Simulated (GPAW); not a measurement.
The system is SiC (Moissanite 3C).

```
Si C
1.0
     0.00000    2.17900    2.17900
     2.17900    0.00000    2.17900
     2.17900    2.17900    0.00000
Si C
1 1
Direct
  0.00000 0.00000 0.00000
  0.75000 0.75000 0.75000
```

Base run:

- Program: GPAW 26.7.0
- Functional: revPBE
- Potentials or basis: the program's PAW data sets (release 1.2.1) made for this functional
- Cutoff: 800 eV
- Basis: pw
- k mesh: 10 × 10 × 10
- Occupations: fermi-dirac, width 0.05 eV
- Spin: no spin polarisation

Its results: band gap on the k mesh 1.35 eV, indirect (least direct gap 4.55 eV).

Task: The run is repeated on the same cell with these changes: functional from revPBE to GLLB-SC. What comes out?

Result: Band gap on the k mesh with the derivative discontinuity 2.53 eV.

Caveats: the GLLB-SC gap is the Kohn-Sham gap of the path plus the derivative discontinuity (some runs); a model potential gives levels but no total energy (some runs).

Not every run made on this cell is shown here.

Wall times with 2 atoms in the input: GLLB-SC band structure, 27 s on one thread of Intel Xeon Platinum 8488C (Sapphire Rapids); revPBE band structure, 29 s on one thread of Arm Neoverse V1. Each time covers all that its run computed. The hosts were shared, so the times are rough.
